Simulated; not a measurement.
The system is VRu.

```
Ru V
1.0
     2.99000    0.00000    0.00000
     0.00000    2.99000    0.00000
     0.00000    0.00000    2.99000
Ru V
1 1
Direct
  0.00000 0.00000 0.00000
  0.50000 0.50000 0.50000
```

* Program: an electronic-structure code
* Task: relaxation of cell and atoms
* Functional: PBE
* Potentials or basis: built-in PAW
* Cutoff: 420 eV (not typed: the program's choice for these potentials)
* k mesh: 7 × 7 × 7
* Occupations: fermi-dirac, width 0.05 eV
* Spin: collinear spin, ferromagnetic start
* Starting moments: [1.0, 2.0] μB
* Hubbard terms: Ru d U = 5 eV, V d U = 5 eV

At the start: volume 13.37 Å³/atom.

**Question.** Where does the relaxation end?

**Answer.** It ends after 25 steps and the volume is 18.70 Å³/atom (+39.9 %); space group P4/mmm (No. 123, to 0.05 Å); moment 1.11 μB per cell.

Step by step:
| step | energy change (eV) | largest force (eV/Å) | volume (Å³) |
| --- | --- | --- | --- |
| 1 | 0.0000 | 0.0000 | 26.73 |
| 2 | -0.5872 | 0.0000 | 30.84 |
| 3 | -0.7713 | 0.0000 | 34.73 |
| 4 | -0.7784 | 0.0000 | 35.44 |
| 5 | -0.7788 | 0.0000 | 36.20 |
| 6 | -0.7797 | 0.0000 | 35.87 |
| 7 | -0.7797 | 0.0000 | 35.89 |
| 8 | -0.8129 | 0.0000 | 35.89 |
| 9 | -0.8178 | 0.0000 | 36.54 |
| 10 | -0.8183 | 0.0000 | 36.86 |
| 11 | -0.8186 | 0.0000 | 36.86 |
| 12 | -0.8187 | 0.0000 | 36.83 |
| 13 | -0.8186 | 0.0000 | 36.83 |
| 14 | -0.9500 | 0.0000 | 36.83 |
| 15 | -0.9507 | 0.0000 | 37.33 |
| 16 | -0.9508 | 0.0000 | 37.24 |
| 17 | -0.9508 | 0.0000 | 37.21 |
| 18 | -0.9509 | 0.0000 | 37.17 |
| 19 | -0.9510 | 0.0000 | 37.15 |
| 20 | -0.9512 | 0.0000 | 37.12 |
| 21 | -0.9514 | 0.0000 | 37.13 |
| 22 | -0.9515 | 0.0000 | 37.37 |
| 23 | -0.9515 | 0.0000 | 37.39 |
| 24 | -0.9518 | 0.0000 | 37.39 |
| 25 | -0.9518 | 0.0000 | 37.39 |

Final structure:
```
Ru V
1.0
     3.45438    0.00000    0.00000
     0.00000    3.29009    0.00000
     0.00000    0.00000    3.29009
Ru V
1 1
Direct
  0.00000 0.00000 0.00000
  0.50000 0.50000 0.50000
```

Caveat: the magnetic or orbital state may not be the lowest; the electronic state changed during the relaxation; the volume moved by over 15 %; the plane-wave basis is chosen anew once the cell has moved, so the energies of steps on either side of that aren't comparable; the U is typed as a test and isn't derived for this compound; the starting moments weren't kept.

The PBE+U cell relaxation behind this (2 atoms in its input) needed 2.4 min of wall time on 2 threads of Intel Xeon Platinum 8488C (Sapphire Rapids), with a peak memory of 1.1 GiB. Command: `dft run input.yaml --threads 2 --pin off --max-ram 5632MiB --backend cpu --events-out ev --progress --plain --runs-dir out`. The host was shared, and the program was a development build.
